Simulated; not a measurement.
The system is CSO.

```
S O C
1.0
     3.29399    1.90179    2.02352
    -3.29399    1.90179    2.02352
     0.00000   -3.80357    2.02352
S O C
1 1 1
Direct
  0.54100 0.54100 0.54100
  0.99149 0.99149 0.99149
  0.79770 0.79770 0.79770
```

The cell comes from a database or a generator and needn't be the stable form of this composition.

```yaml
Program: an electronic-structure code
Task: single point
Functional: PBE
Potentials_or_basis: built-in PAW
Cutoff: "420 eV (not typed: the program's choice for these potentials)"
k_mesh: 7 × 7 × 7
Occupations: fermi-dirac, width 0.05 eV
Spin: no spin polarisation
```

On this cell: pressure 0.1 GPa; largest force 0.956 eV/Å; band gap on the k mesh 4.92 eV, indirect (least direct gap 5.05 eV).

The same run follows on a disturbed copy (atoms moved at random, drawn with an rms of 0.05 Å):

```xyz
3
Lattice="3.2940 1.9018 2.0235 -3.2940 1.9018 2.0235 0.0000 -3.8036 2.0235" Properties=species:S:1:pos:R:3 pbc="T T T"
S    -0.0152    0.0030    3.2736
O    -0.0321   -0.0177    6.0385
C    -0.0124    0.0357    4.8713
```

Problem. What does the disturbed cell give?

Solution. The energy moves by +8.9 meV/atom; pressure -1.3 GPa; largest force 1.335 eV/Å; band gap on the k mesh 4.68 eV, indirect (least direct gap 4.81 eV).

Forces on the atoms (eV/Å):
```
S    0.042  0.180  1.322
O    0.062  0.212 -0.180
C   -0.104 -0.391 -1.142
```

Stress tensor (GPa, compression positive):
```
 0.32 -0.01  0.00
-0.01  0.28 -0.07
 0.00 -0.07 -4.61
```

Caveats: odd divisions of the mesh miss points on the zone boundary, where band edges often lie, so the gap on the mesh can be too wide.

A k mesh can miss the band edges.

Cost: of two timed runs behind this (PBE single point; inputs of 3 atoms), the shorter took 4.5 s of wall time and the longer 10 s, on one thread of Intel Xeon at 2.3 GHz. Launch command: `dft run input.yaml --threads 1 --pin off --max-ram 3584MiB --backend cpu --events-out ev --progress --plain --runs-dir out`. The hosts were shared with other jobs. The program was a development build.
